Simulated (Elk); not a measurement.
## Deep levels in PdRh

```
Pd Rh
1.0
     1.37921    0.79629    4.49525
    -1.37921    0.79629    4.49525
     0.00000   -1.59258    4.49525
Pd Rh
1 1
Direct
  0.00000 0.00000 0.00000
  0.50000 0.50000 0.50000
```

Atoms are numbered in the order listed.

The cell is the one relaxed in the Materials Project (mp-1219925), not relaxed further here; entries there can be hypothetical.

Spin polarisation is left out, and whether a magnetic state lies lower isn't shown here.

These are results of DFT, PBE, all-electron APW+lo, Dirac cores, scalar-relativistic bands (Elk 11.2.3 with local patches), not measurements.

Sampling and basis: a Γ-centred 14×14×14 k mesh, Fermi–Dirac smearing of 0.0544 eV, R·Kmax = 8 on the mean sphere radius, lmax = 10, no spin polarisation; no run of a second program bears this one out, and levels, gaps and moments can depend on Elk's basis and start.

Levels are Kohn–Sham eigenvalues in eV below the Fermi level. Cores are solved by the Dirac equation on point nuclei, without Breit or QED terms; the bands are scalar-relativistic. These are initial-state values: measured binding energies are usually larger (except deep s levels of the heaviest atoms), while splittings and shifts carry over better.

Pd1 (sphere radius 2.40 bohr, 44.58 e inside): 1s 24152.4, 2s 3525.1, 2p1/2 3269.6, 2p3/2 3110.2, 3s 635.05, 3p1/2 534.24, 3p3/2 506.45, 3d3/2 328.03, 3d5/2 322.49
Rh2 (sphere radius 2.40 bohr, 43.41 e inside): 1s 23022.9, 2s 3333.9, 2p1/2 3086.4, 2p3/2 2941.8, 3s 592.65, 3p1/2 495.81, 3p3/2 470.93, 3d3/2 299.54, 3d5/2 294.63

Task: What are the spin–orbit splittings of the core shells of Pd1?

Result: 2p 159.4 eV, 3p 27.8 eV, 3d 5.5 eV.

Shifts from these values (positive: deeper below the Fermi level) under changes of the run:

| change | Pd1 1s (eV) | Pd1 3d5/2 (eV) | Rh2 1s (eV) | Rh2 3d5/2 (eV) |
| --- | --- | --- | --- | --- |
| functional PBEsol | ? | +0.05 | ? | +0.05 |
| volume scaled by 0.97 | +0.07 | +0.08 | +0.04 | +0.05 |

Task: Give the missing entry: row "functional PBEsol", column "Pd1 1s (eV)".

Result: -13.73.

Task: Fill in "Rh2 1s (eV)" for the row "functional PBEsol".

Result: -13.38.

Time and hardware: 3 timed runs behind this (inputs of 2 atoms) needed 84 s to 4.2 min of wall time each, on one thread (processor not recorded).
